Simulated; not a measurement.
**CrB2 (P6/mmm): spiral energies by the generalised Bloch theorem**

```xyz
3
Lattice="2.9700 0.0000 0.0000 -1.4850 2.5721 0.0000 0.0000 0.0000 3.0700" Properties=species:S:1:pos:R:3 pbc="T T T"
Cr    0.0000    0.0000    0.0000
B     0.0000    1.7147    1.5350
B     1.4850    0.8574    1.5350
```

The geometry is a structure as deposited in COD, held fixed and not relaxed.

Settings: LDA, 12×12×9 k mesh, Fermi–Dirac smearing of 0.03 eV. PAW means the program on its default frozen-core files. Site moments are integrated in spheres about the atoms. Start moments (μB): Cr1 0.8.

Flat spirals without spin–orbit coupling: moments start in the xy plane and turn about z by q·R from cell to cell, and their directions inside a cell are free. q runs from Γ to M = (0.500, 0.000, 0.000) in reciprocal cell vectors. Energies count from each method's run at q = 0. Each q is a vector of the k mesh, and the mesh is shifted by q/2 where needed, so that both spin components are sampled on the same points as at q = 0.

Task: Where along the line is the energy lowest?

Result: The lowest point lies at 0.833 of the way, 29.3 meV/cell under q = 0, so a modulated state wins along this line.
```json
{"fraction of Γ–M": "0.000", "|q| (1/Å)": "0.000", "ΔF PAW (meV/cell)": "0.0", "largest moment, PAW (μB)": "0.79"}
{"fraction of Γ–M": "0.167", "|q| (1/Å)": "0.204", "ΔF PAW (meV/cell)": "-1.8", "largest moment, PAW (μB)": "0.78"}
{"fraction of Γ–M": "0.333", "|q| (1/Å)": "0.407", "ΔF PAW (meV/cell)": "-8.2", "largest moment, PAW (μB)": "0.86"}
{"fraction of Γ–M": "0.500", "|q| (1/Å)": "0.611", "ΔF PAW (meV/cell)": "-17.1", "largest moment, PAW (μB)": "0.92"}
{"fraction of Γ–M": "0.667", "|q| (1/Å)": "0.814", "ΔF PAW (meV/cell)": "-25.7", "largest moment, PAW (μB)": "0.97"}
{"fraction of Γ–M": "0.833", "|q| (1/Å)": "1.018", "ΔF PAW (meV/cell)": "-29.3", "largest moment, PAW (μB)": "0.99"}
{"fraction of Γ–M": "1.000", "|q| (1/Å)": "1.221", "ΔF PAW (meV/cell)": "-28.7", "largest moment, PAW (μB)": "0.99"}
```

Task: A further pair of PAW runs: spiral at 1 of the way from Γ to M, mesh halved and not shifted, against the same at q = 0. What is the energy difference?

Result: -5.8 meV/cell, with a largest moment of 1.11 μB. The halved mesh isn't converged.

The PAW files were made with PBE; the program remakes their cores once for the run's functional and then keeps them frozen. The runs typed with the search for lower states off end where their start leads. These are results for the start and cell typed. The real compound can order otherwise, in a larger cell, or not at all, since semilocal functionals at zero temperature often overstate magnetism.

Timing: 9 timed runs behind this (inputs of 3 atoms) needed 7.4 to 87 s of wall time each (median 64 s), on 2 threads of Arm Neoverse N1. Launch command: `dft run input.yaml --threads 2 --pin off --max-ram 6144MiB --backend cpu --events-out ev --progress --plain --runs-dir out`. The hosts were shared, and the program was a development build.
